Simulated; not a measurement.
P₃N₅: which input changes reach the field gradients?

Cell: a structure deposited in the COD, ions relaxed with PBE at fixed cell.

Space group Cc (No. 9); a = 8.1208, b = 5.8343, c = 9.1600 Å, β = 115.81°.

| site | Wyckoff | site symmetry | x | y | z |
| --- | --- | --- | --- | --- | --- |
| P1 | 4a | 1 | 0.5031 | 0.0221 | 0.0026 |
| P3 | 4a | 1 | 0.6356 | 0.7017 | 0.3115 |
| P5 | 4a | 1 | 0.3636 | 0.2969 | 0.1971 |
| N7 | 4a | 1 | 0.9939 | 0.0050 | 0.2667 |
| N9 | 4a | 1 | 0.6473 | 0.8656 | 0.4524 |
| N11 | 4a | 1 | 0.3697 | 0.1534 | 0.0555 |
| N13 | 4a | 1 | 0.6404 | 0.8502 | 0.1519 |
| N15 | 4a | 1 | 0.3534 | 0.1310 | 0.3472 |

One atom of each set is listed; the run and its k-mesh use a cell of 16 atoms with edges of 5.00, 5.00, 9.16 Å.

Reference run. Method: Kohn–Sham DFT, PBE, plane waves and PAW, scalar-relativistic, 420 eV cutoff, Γ-centred 6×6×4 k-points, Fermi–Dirac smearing 0.02 eV.

It gives V_zz (10²¹ V/m²) N13 -8.02 (η 0.01), P1 -4.86 (η 0.61), among others. Each of these runs changes the input as listed (caps on SCF iterations aside):

A. scf.initial_density.chi_scale: not typed → 0.1; hamiltonian.xc: pbe → lda
B. scf.eigensolver.kind: not typed → davidson; accuracy: not typed → low

Question: How does each run end, and how far do the gradients move?

Answer: 

| run | N13 V_zz (η) | P1 V_zz (η) | largest change of a gradient tensor, all atoms | note |
| --- | --- | --- | --- | --- |
| A | -7.76 (0.02) | -4.90 (0.59) | 0.28 | converged; another functional |
| B | -8.02 (0.01) | -4.86 (0.61) | 0.00 | converged |

Run A moves them most, on N7 (V_zz from 7.25 to 6.98); against its own size the tensor moves most on N11 among sites above 0.3 (by 0.25, V_zz from 6.25 to 6.00).

In run A the shift comes from hamiltonian.xc: the other keys steer the path to self-consistency or leave the density as it is.

On the reference run: At this cell the principal stresses reach 5 GPa in size with PBE, which can matter for small gradients. The database positions were far from equilibrium, so the relaxed structure may not be the compound's real one.

Cost: 3 timed runs behind this (inputs of 16 atoms) needed 53 s to 2.7 min of wall time each, on one thread of Intel Xeon Platinum 8375C (Ice Lake). Launch command: `dft run input.yaml --threads 1 --pin off --max-ram 2560MiB --backend cpu --events-out ev --progress --plain --runs-dir out`. The hosts were shared, and the program was a development build.
